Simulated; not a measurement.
# Y (P6_3/mmc): further runs, part 2 of 2

The steps go on from the part before.

## 3. Relaxation of cell and atoms, r2SCAN, target pressure 20 GPa, at which the enthalpy is minimised

Input file input.yaml:

```yaml
crystal:
  lattice:
    - [3.6474, 0.0, 0.0]
    - [-1.8237, 3.1587410578, 0.0]
    - [0.0, 0.0, 5.7306]
  atoms:
    - { symbol: "Y", position: [0.6666666667, 0.3333333333, 0.75] }
    - { symbol: "Y", position: [0.3333333333, 0.6666666667, 0.25] }
hamiltonian:
  xc: r2scan
  pseudopotentials: { kind: paw }
kpoints:
  mp_grid: { grid: [8, 8, 5] }
scf:
  occupations: { method: fermi_dirac, width: 0.05 }
output:
  forces: true
  stress: true
  eigenvalues: true
relax:
  f_tol: 0.01
  max_steps: 40
  cell: { stress_tol: 0.05, p_target: 20.0 }
```

Potentials or basis: built-in PAW.

Run with:

```sh
$ dft run input.yaml --threads 2 --pin off --max-ram 5632MiB --backend cpu --events-out ev --progress --plain --runs-dir out
```

The log of the run:

```text
Warning: RAYON_NUM_THREADS=2 ignored (pool sized by the plan → 2); use --threads N
Engine: dft, aarch64-unknown-linux-gnu
Pseudopotentials: kind: paw
Pseudopotential: Y, paw, valence charge 11, recommended cutoff 500 eV (meta_gga), Y.paw
Functional definition: r2SCAN
  parameter k0 = 0.174
  parameter k1 = 0.065
  parameter a1 = 4.9479
  exchange = r2scan_x(k0 = k0, k1 = k1, a1 = a1)
  correlation = r2scan_c
Crystal: 2 atoms, lattice volume = 66.023 Å³
Basis set: ecut = 500 eV, 1701 PW (Γ), exchange–correlation on 108×108×180 points (64 copies of the dense FFT grid, shifted against one another)
Bands: 15, of which v1, the nominal top of the filled ones, is band 11 counted from 1 (10 counted from 0)
Symmetry: 24 space group operations
Space group: P63/mmc (ITA 194), of the structure as read, at distance tolerance 4.0e-5 Å
k-points: 30 of 320
Non-local potential: Y, projectors of the file, l = 0: 3, l = 1: 2, l = 2: 2, l = 3: 1
PAW form: soft (Blöchl's): semilocal exchange-correlation on the pseudo side does not see the compensation charge
PAW frozen core: Y, regenerated for the run's functional (the file was generated under x = pbe(κ = 0.804, μ = 0.2195149727645171), c = pbe(β = 0.06672455060314922))
PAW one-centre angular grid: Y, 590 points (default); XC on 160 Gauss nodes
Initial density: superposition of atomic densities (neutral atoms: chi_scale 0, normalization atom), corrected by the library's trained network
Initial wavefunctions: pseudopotential atomic-orbital guess
Functional: x = r2scan, c = r2scan; τ floored in thin density (d = 2e-4 eV/Å³)
SCF iter   1: F=—  HF=-7719.362746 eV  |F-HF|=—  |Δ(HF+E_count)|=         —  Δρ=5.16e-3  dr2=1.64e-2  dr2_τ=3.26e-3  ethr=1.77e-3  ⟨swp⟩=4.4  Hψ=2009  notcnv=0
preconditioner: auto → Kerker (q_TF=auto, 2.272 Å⁻¹)  [metal: Δε(μ)=0.032 eV  Ē_g=2.751 eV  σ=0.050 eV  W_gap=0.15  n_scr=22 (ndim 8)  ℏωp=11.2 eV  f_vac=0.000  D(μ)=4.88/eV (n_scr^D=54)]
SCF iter   2: F=—  HF=-7719.414948 eV  |F-HF|=—  |Δ(HF+E_count)|=   5.22e-2  Δρ=3.46e-3  dr2=7.82e-3  dr2_τ=2.07e-4  ethr=7.48e-5  ⟨swp⟩=2.2  Hψ=1065  notcnv=0
SCF iter   3: F=—  HF=-7719.416411 eV  |F-HF|=—  |Δ(HF+E_count)|=   1.46e-3  Δρ=5.40e-4  dr2=1.71e-4  dr2_τ=5.06e-5  ethr=3.56e-5  ⟨swp⟩=2.1  Hψ=804  notcnv=0
SCF iter   4: F=—  HF=-7719.416608 eV  |F-HF|=—  |Δ(HF+E_count)|=   1.97e-4  Δρ=1.74e-4  dr2=1.32e-5  dr2_τ=1.05e-6  ethr=7.76e-7  ⟨swp⟩=2.0  Hψ=722  notcnv=0
SCF iter   5: F=—  HF=-7719.416606 eV  |F-HF|=—  |Δ(HF+E_count)|=   1.75e-6  Δρ=1.56e-5  dr2=6.11e-8  dr2_τ=4.45e-8  ethr=6.00e-8  ⟨swp⟩=2.2  Hψ=582  notcnv=0
SCF iter   6: F=-7719.416606 eV  HF=-7719.416606 eV  |F-HF|=3.74e-9  |Δ(HF+E_count)|=   3.26e-7  Δρ=3.26e-6  dr2=4.73e-9  dr2_τ=1.02e-9  ethr=2.78e-10  ⟨swp⟩=2.3  Hψ=1670  notcnv=0
SCF 1 converged in 6 iterations: F = -7719.416606 eV  dr2 = 4.73e-9
relax step   1: F+E_penalty+E_count = -7719.41660648 eV  Δ(F+E_penalty+E_count) = +0.000e0 eV  max|allowed force component| = 6.014e-17 eV/Å  Δτ_max = 0.0000 Å  P = +0.695 GPa  Ω = 66.023 Å³  (6 SCF iters, dr2 threshold 1.00e-7 eV, accepted)
Crystal: 2 atoms, lattice volume = 57.058 Å³
Basis set: ecut = 500 eV, 1459 PW (Γ), exchange–correlation on 108×108×180 points (64 copies of the dense FFT grid, shifted against one another)
Initial density: handed on by an earlier stage of this run
Initial wavefunctions: those handed on with the density
iter 1 solved again at ethr=1.70e-5 eV; its pass at ethr=3.10e-3 eV (dr2=3.74e-3 eV) is discarded
[... 36 lines left out ...]
SCF iter   3: F=-7718.470546 eV  HF=-7718.470546 eV  |F-HF|=4.47e-8  |Δ(HF+E_count)|=   9.47e-8  Δρ=1.16e-5  dr2=3.43e-8  dr2_τ=2.44e-9  ethr=4.13e-10  ⟨swp⟩=4.5  Hψ=1563  notcnv=0
SCF 5 converged in 3 iterations: F = -7718.470546 eV  dr2 = 3.43e-8
relax step   5: F+E_penalty+E_count = -7718.47054574 eV  Δ(F+E_penalty+E_count) = -1.064e-2 eV  max|allowed force component| = 9.946e-17 eV/Å  Δτ_max = 0.0000 Å  P = +20.001 GPa  Ω = 48.472 Å³  energy of the carried Pulay correction = +2.651e-3 eV  (3 SCF iters, dr2 threshold 9.08e-8 eV, accepted)
Basis set: ecut = 500 eV, 1231 PW (Γ), exchange–correlation on 100×100×160 points (64 copies of the dense FFT grid, shifted against one another)
Initial wavefunctions: pseudopotential atomic-orbital guess (no wavefunctions were taken with the density)
iter 1 solved again at ethr=2.02e-7 eV; its pass at ethr=3.10e-3 eV (dr2=4.44e-5 eV) is discarded
SCF iter   1: F=—  HF=-7718.468475 eV  |F-HF|=—  |Δ(HF+E_count)|=         —  Δρ=3.88e-4  dr2=6.61e-6  dr2_τ=7.95e-5  ethr=2.02e-7  ⟨swp⟩=3.3  Hψ=3383  notcnv=0
SCF iter   2: F=—  HF=-7718.468508 eV  |F-HF|=—  |Δ(HF+E_count)|=   3.34e-5  Δρ=1.92e-4  dr2=1.62e-6  dr2_τ=3.54e-6  ethr=3.00e-8  ⟨swp⟩=2.0  Hψ=771  notcnv=0
SCF iter   3: F=—  HF=-7718.468513 eV  |F-HF|=—  |Δ(HF+E_count)|=   4.85e-6  Δρ=9.47e-6  dr2=9.17e-9  dr2_τ=1.17e-8  ethr=7.38e-9  ⟨swp⟩=3.0  Hψ=781  notcnv=0
SCF iter   4: F=—  HF=-7718.468513 eV  |F-HF|=—  |Δ(HF+E_count)|=   5.45e-8  Δρ=2.20e-6  dr2=9.35e-10  dr2_τ=4.66e-10  ethr=4.17e-11  ⟨swp⟩=2.0  Hψ=782  notcnv=0
SCF iter   5: F=—  HF=-7718.468513 eV  |F-HF|=—  |Δ(HF+E_count)|=   3.79e-9  Δρ=1.10e-6  dr2=2.22e-10  dr2_τ=8.34e-11  ethr=4.25e-12  ⟨swp⟩=2.0  Hψ=778  notcnv=0
SCF iter   6: F=-7718.468513 eV  HF=-7718.468513 eV  |F-HF|=1.82e-12  |Δ(HF+E_count)|=   1.04e-9  Δρ=4.72e-8  dr2=4.83e-13  dr2_τ=2.87e-13  ethr=1.00e-12  ⟨swp⟩=4.0  Hψ=2108  notcnv=0
SCF 6 converged in 6 iterations: F = -7718.468513 eV  dr2 = 4.83e-13
relax step   6: F+E_penalty+E_count = -7718.46851308 eV  Δ(F+E_penalty+E_count) = +2.033e-3 eV  max|allowed force component| = 1.064e-16 eV/Å  Δτ_max = 0.0000 Å  P = +19.993 GPa  Ω = 48.472 Å³  stress off target by 1.81e-2 GPa  SCF on the basis re-selected at this cell (its energy is not comparable with the rows above)  (6 SCF iters)
basis re-selected at this cell: Δ(F+E_penalty+E_count) = +2.033e-3 eV, ΔP = -0.008 GPa vs the last step (what re-selecting the basis moved, of the pressure what is left beyond the Pulay correction that the steps carried, after the strain that the cell walked since its last selection, with what the two solves' SCF thresholds leave and, on support functions, any second-order correction that the steps lacked; it is no measure of the basis error at this ecutwfc). The dense FFT grid was sized anew with the basis: this SCF ran on 25×25×40 points, the steps before it on 27×27×45, so part of this shift can come from that change (see relax.cell in the input reference). This SCF's stress stands 1.81e-2 GPa from its target on what of the cell is left free (relax.cell.stress_tol is 5.00e-2 GPa) and its largest allowed force component is 1.06e-16 eV/Å (relax.f_tol is 1.00e-2 eV/Å): within both
SCF converged after 6 iterations
Free energy (F): -7718.468513 eV
Harris-Foulkes:  -7718.468513 eV  (|F-HF|=1.82e-12)
Internal energy: -7718.442681 eV  (E = F + TS)
E sigma→0 (E₀):  -7718.455597 eV
Entropy (-TS):   -0.025832 eV (-12.916 meV/atom)
Fermi energy:    13.293328 eV
--- Per-component energies (eV) ---
  E_band       = -163.210084
  E_kinetic    = 621.986062
  E_local      = -998.037813  (includes V_loc(G=0)·N_el)
  E_nonlocal   = 102.064991
  E_hartree    = 318.238710
  E_xc         = -339.684568
  E_vxc        = -450.003889  (∫ρ·V_xc dr)
  E_paw        = -5684.243974  (= ΣΔE_a)
  E_vpaw       = -100.428827  (= ΣTr[D̂ρ^β])
  E_aug_tail   = 0.000007  (compensation charges beyond the density's cutoff)
  E_vtau       = 24.731978  (kinetic-family band-sum trace: ∫τ·v_τ [+ j·A + Jᵃ·Aᵃ] dr)
  E_ewald      = -1738.458188
  E_core_change = -0.307907  (= ΣΔE_core)
  E_smearing   = -0.025832  (= −TS)
  E_closure    = -0.000000  (closes the sum)
  Σ components = -7718.468513   (vs F -7718.468513, Δ=0.00e0)
--- Forces (eV/Å), atoms counted from 1 ---
  atom   1  Y      0.00000000     0.00000000     0.00000000
  atom   2  Y      0.00000000    -0.00000000    -0.00000000
  max |Σ_I F_I| component: 1.85e-17 eV/Å
--- Stress (GPa, compression-positive) ---
       19.981924      -0.000000       0.000000
       -0.000000      19.981924      -0.000000
        0.000000      -0.000000      20.013804
  P = ⅓ Tr σ = 19.9926 GPa (199.926 kbar)
--- Band table (eV; the first three rows and the last of 30) ---
  k-point 0: bands = ["-30.2617", "-29.9851", "-10.4554", "-9.1525", "-9.1525", "-8.9335", "-8.9335", "-8.8613", "8.1771", "10.8848", "15.4719", "15.4719", "15.5141", "15.9831", "16.4500"]
  k-point 1: bands = ["-30.2360", "-30.0123", "-10.3170", "-9.1319", "-9.1319", "-9.0303", "-8.9547", "-8.9547", "8.5573", "10.8846", "14.9892", "15.3167", "15.3167", "15.6099", "16.1229"]
  k-point 2: bands = ["-30.1681", "-30.0827", "-9.9429", "-9.4533", "-9.0776", "-9.0776", "-9.0099", "-9.0099", "9.5271", "10.5284", "14.4246", "14.8202", "15.2765", "15.2765", "15.5829"]
  k-point 29: bands = ["-29.9794", "-29.9678", "-10.1720", "-10.1241", "-9.7545", "-9.6030", "-9.1688", "-9.1151", "11.9954", "12.4058", "13.1827", "13.3247", "14.2316", "14.4330", "16.6803"]
--- Relaxed structure (5 steps of the walk, 5 accepted, 1 SCFs on fresh bases) ---
  F+E_penalty+E_count = -7718.46851308 eV   max|allowed force component| = 1.064e-16 eV/Å   (the final SCF, on the basis selected at the relaxed cell)
  cell:  # Å, volume = 48.4718 Å³
    - [3.2937715597371606, 1.3440789246513083e-32, 0.0]
    - [-1.6468857798685803, 2.8524898449950755, -1.1496011248547603e-17]
    - [0.0, -2.0856107181888592e-17, 5.159071432666816]
  atoms:
    - { symbol: Y, position: [0.6666666666666666, 0.33333333333333326, 0.7500000000000001] }
    - { symbol: Y, position: [0.33333333333333326, 0.6666666666666665, 0.25000000000000006] }
```

It took 11 s on 2 threads of Arm Neoverse V2, shared host; peak memory 0.48 GiB.

What came out:

| Item | Value |
| --- | --- |
| Free energy | -7718.4685 eV |
| Relaxed volume | 24.24 Å³/atom |
| Relaxed cell | a = 3.294 Å, b = 3.294 Å, c = 5.159 Å, α = 90.00°, β = 90.00°, γ = 120.00° |
| Space group after relaxing (to 0.05 Å) | P6_3/mmc (No. 194) |
| Energy change on relaxing (the enthalpy is what falls) | +474.0 meV/atom |
| Ionic steps | 6 |
| Pressure after relaxing | 20.0 GPa |
| Band gap on the k mesh | none (metal or under the smearing width) |

Step by step:
```csv
step,energy change (eV),largest force (eV/Å),volume (Å³)
1,0.0000,0.0000,66.02
2,0.2282,0.0000,57.06
3,0.8784,0.0000,49.03
4,0.9567,0.0000,48.39
5,0.9461,0.0000,48.47
6,0.9481,0.0000,48.47
```

Final structure:
```
Y
1.0
     3.29377    0.00000    0.00000
    -1.64689    2.85249    0.00000
     0.00000    0.00000    5.15907
Y
2
Direct
  0.66667 0.33333 0.75000
  0.33333 0.66667 0.25000
```

Caveat: the volume moved by over 15 %; the plane-wave basis is chosen anew once the cell has moved, so the energies of steps on either side of that aren't comparable; the PAW data sets come from PBE, with cores solved anew for the run's functional, which leaves a small shift of forces and pressure.
